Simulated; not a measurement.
Clean, relaxed (001) surface of ZrO2, space group P4_2/nmc (No. 137) (top face towards +c; atoms held fixed, by place in the list: 1, 2, 3, 4, 5, 6):

```xyz
12
Lattice="3.6015 0.0000 0.0000 0.0000 3.6015 0.0000 0.0000 0.0000 26.4275" Properties=species:S:1:pos:R:3 pbc="T T T"
O     0.0000    1.8007    8.5000
O     1.8007    0.0000    9.0565
Zr    1.8007    1.8007   10.0853
O     0.0000    1.8007   11.1141
O     1.8007    0.0000   11.6706
Zr    0.0000    0.0000   12.6994
O     0.0000    1.8007   13.8887
O     1.8007    0.0000   14.3026
Zr    1.8007    1.8007   15.2714
O     0.0000    1.8007   16.5069
O     1.8007    0.0000   16.8452
Zr    0.0000    0.0000   17.7661
```

Computed with DFT r2SCAN, scalar-relativistic, plane waves, PAW. Settings: cutoff 500 eV, Γ-centred mesh 7×7×1 on the computed 12-atom cell, Gaussian smearing of 0.05 eV; no spin polarisation. The cell repeats along c with a dipole correction in the vacuum.

With the adsorbate the run is spin-polarised, so any moments that the slab's own atoms take up count into E_ads.

W (atom) is put at the top (Zr) at (0.00, 0.00) site, one adsorbate per 13.0 Å², and relaxed. E_ads counts from the clean slab and the free adsorbate (spin-polarised where it has unpaired electrons); negative means bound. Heights count from the highest slab atom after relaxation. Bonded neighbours lie within 1.25 times the sum of covalent radii (1.35 for H) and, on that scale, within 12 % of the closest. With the adsorbate the cell is lengthened along c to keep the vacuum.

Problem. How strongly does it bind, and where does its anchoring atom end?

Solution. -4.42 eV; at (0.00, 0.00), 1 bonded neighbour (Zr).

Problem. How high does its anchoring atom sit over the highest slab atom, and what is the shortest contact with the surface?

Solution. 2.63 Å; W–Zr 2.63 Å.

Problem. The clean face has a work function of 4.90 eV. How does the adsorbate change it?

Solution. By -1.09 eV.

Problem. What spin moment does the cell carry?

Solution. 5.34 μB.

Each end is the local minimum or symmetric point that its start leads to. This ideal cut is polar: the work functions of its two faces differ by 4.8 eV. Real polar faces reconstruct or get covered, and then bind electron donors or acceptors far more weakly.

For at least one of the starts the bottom face's work function also shifts by over 0.1 eV: the slab is too thin to screen the adsorbate, so the work functions aren't converged with thickness.

The state reached may not be the lowest one. Semilocal functionals without U can misjudge the magnetic state of such a slab.

The reference crystal is a form of ZrO2, which isn't its usual structure.

Cost: 3 runs of about 57 core-minutes in all, on Intel Xeon 6975P-C (Granite Rapids) (shared hosts).